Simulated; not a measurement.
TiNb: band structure with PBEsol

TiNb:

```xyz
2
Lattice="1.6410 -2.3180 0.0000 1.6410 2.3180 0.0000 0.0000 0.0000 4.6459" Properties=species:S:1:pos:R:3 pbc="T T T"
Nb    0.0000    0.0000    0.0000
Ti    1.6410    0.0000    2.3230
```

The cell comes from a database or a generator and needn't be the stable form of this composition.

- Program: an electronic-structure code
- Task: band structure
- Functional: PBEsol
- Potentials or basis: built-in PAW
- Cutoff: 420 eV (not typed: the program's choice for these potentials)
- k mesh: 10 × 10 × 6
- Occupations: fermi-dirac, width 0.05 eV
- Spin: spin-orbit coupling, no magnetisation
- Path: [["G", "X", "S", "R", "A", "Z", "G", "Y", "X1", "A1", "T", "Y"], ["Z", "T"]]
- Points for each segment of the path: 14

- Pressure: -5.8 GPa
- Band gap on the k mesh: none (metal or under the smearing width)

Stress tensor (GPa, compression positive):
```
-6.38  0.00  0.00
 0.00 -5.64  0.00
 0.00  0.00 -5.45
```

Levels at the corners of the path, in eV from the Fermi level:
| point | band 22 | band 23 | band 24 | band 25 | band 26 | band 27 |
| --- | --- | --- | --- | --- | --- | --- |
| Γ | -1.18 | 0.71 | 0.71 | 0.72 | 0.72 | 0.78 |
| X | -1.97 | -1.17 | -1.17 | 0.40 | 0.40 | 2.75 |
| S | -1.53 | -0.77 | -0.77 | -0.42 | -0.42 | 0.23 |
| R | -1.24 | -0.66 | -0.66 | 1.31 | 1.31 | 2.09 |
| A | -1.15 | -0.75 | -0.75 | -0.67 | -0.67 | -0.49 |
| Z | -0.76 | -0.23 | -0.23 | 0.17 | 0.17 | 0.48 |
| Γ | -1.18 | 0.71 | 0.71 | 0.72 | 0.72 | 0.78 |
| Y | -2.56 | -0.99 | -0.99 | 1.64 | 1.64 | 2.91 |
| X1 | -1.97 | -1.17 | -1.17 | 0.40 | 0.40 | 2.75 |
| A1 | -1.15 | -0.75 | -0.75 | -0.67 | -0.67 | -0.49 |
| T | -1.48 | -0.79 | -0.79 | 0.84 | 0.84 | 1.19 |
| Y | -2.56 | -0.99 | -0.99 | 1.64 | 1.64 | 2.91 |
| Z | -0.76 | -0.23 | -0.23 | 0.17 | 0.17 | 0.48 |
| T | -1.48 | -0.79 | -0.79 | 0.84 | 0.84 | 1.19 |

Wall time 55 s on 2 threads of AMD EPYC (Zen 3), on a shared host, peak memory 0.64 GiB.

Caveat: the PAW data sets come from PBE, with cores solved anew for the run's functional, which leaves a small shift of forces and pressure.
